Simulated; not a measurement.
# YbCuAs2 (P4/nmm): equation of state

The task here is to estimate one member of a computed series from the others.

Program: an electronic-structure code. Level of theory: DFT PBE, scalar-relativistic, plane waves, PAW. These are calculated values, not measurements.

## The system as given

The structure is tetragonal, space group P4/nmm (No. 129). Conventional cell: a = 3.937 Å, b = 3.937 Å, c = 9.707 Å, α = 90.00°, β = 90.00°, γ = 90.00°. Yb (site symmetry 4mm) has 8 As at 2.97 to 3.03 Å and 4 Cu at 3.22 Å as nearest neighbours. Cu (site symmetry -4m2) is surrounded by 4 As at 2.49 Å and 4 Cu at 2.78 Å. As (site symmetry -4m2) has 4 As at 2.78 Å and 4 Yb at 3.03 Å as nearest neighbours. Around As (site symmetry 4mm) lie 4 Cu at 2.49 Å and 4 Yb at 2.97 Å.

As a file:

```cif
data_structure
_symmetry_space_group_name_H-M 'P 1'
_symmetry_Int_Tables_number 1
_cell_length_a 3.9369
_cell_length_b 3.9369
_cell_length_c 9.7068
_cell_angle_alpha 90.000
_cell_angle_beta 90.000
_cell_angle_gamma 90.000
_cell_volume 150.45
loop_
_atom_site_label
_atom_site_type_symbol
_atom_site_fract_x
_atom_site_fract_y
_atom_site_fract_z
_atom_site_occupancy
Yb1 Yb 0.50000 0.00000 0.23790 1
Yb2 Yb 0.00000 0.50000 0.76210 1
Cu1 Cu 0.00000 0.00000 0.50000 1
Cu2 Cu 0.50000 0.50000 0.50000 1
As1 As 0.00000 0.00000 0.00000 1
As2 As 0.50000 0.50000 0.00000 1
As3 As 0.00000 0.50000 0.34326 1
As4 As 0.50000 0.00000 0.65674 1
```

This cell comes from an earlier session at PBE: 18.806 Å³/atom at 0.01 GPa, on a 10×10×4 mesh.

Volume factors to run: 0.980, 1.020, 0.960, 1.040.

The first run:

File input.yaml:

```yaml
crystal:
  lattice:
    - [3.9104980804, 0.0, 0.0]
    - [0.0, 3.9104980804, 0.0]
    - [0.0, 0.0, 9.641662862]
  atoms:
    - { symbol: Yb, position: [0.5, 0.0, 0.2379029825] }
    - { symbol: Yb, position: [0.0, 0.5, 0.7620970175] }
    - { symbol: Cu, position: [0.0, 0.0, 0.5] }
    - { symbol: Cu, position: [0.5, 0.5, 0.5] }
    - { symbol: As, position: [0.0, 0.0, 0.0] }
    - { symbol: As, position: [0.5, 0.5, 0.0] }
    - { symbol: As, position: [0.0, 0.5, 0.3432562937] }
    - { symbol: As, position: [0.5, 0.0, 0.6567437063] }
basis:
  ecutwfc: 420
  ecutrho_ratio: 4
kpoints:
  mp_grid: { grid: [10, 10, 4] }
hamiltonian:
  xc: pbe
scf:
  occupations: { method: gaussian, width: 0.05 }
output:
  forces: true
  stress: true
  eigenvalues: true
relax:
  f_tol: 0.01
  max_steps: 40
  cell: { stress_tol: 0.1, fix: [volume] }
```

The run is started by

```
$ dft run input.yaml --threads 4 --pin off --max-ram 10240MiB --backend cpu --events-out ev --progress --plain --runs-dir out
```

Among the steps run: Scaling the volume by 0.980; Scaling the volume by 1.020; At 0.960 of the relaxed volume; At 1.040 of the relaxed volume.

One of the session's tables, all rows but one given; the rest of the session is left out.

It belongs to the step «The fit». 

```
volume (Å³/atom)  energy (meV/atom)  pressure (GPa)
          18.054               7.17            3.16
          18.430                  ?               ?
          18.806               0.00            0.01
          19.182               1.58           -1.32
          19.558               6.11           -2.51
```

Estimate the missing values for volume (Å³/atom) = 18.430.

Worked estimate for «energy (meV/atom)». A straight line through the neighbours (18.054, 7.17) and (18.806, 0.00) gives 7.17 + (0.00 − 7.17) × (18.430 − 18.054) / (18.806 − 18.054) = 3.59; a parabola fitted to 3 rows on both sides gives 1.86.

**Answer.** energy (meV/atom): 1.73; pressure (GPa): 1.49. In «energy (meV/atom)» the line misses by +1.86 and the parabola by +0.13.

Wall-clock times with 8 atoms in the input, where recorded: PBE fixed-volume relaxation (4 runs), 2.1 to 2.6 min each; PBE single point, 2.6 min. They ran on 4 threads of Arm Neoverse N1. Each time covers all that its run computed. The hosts were shared, so the times are rough. The program was a development build.
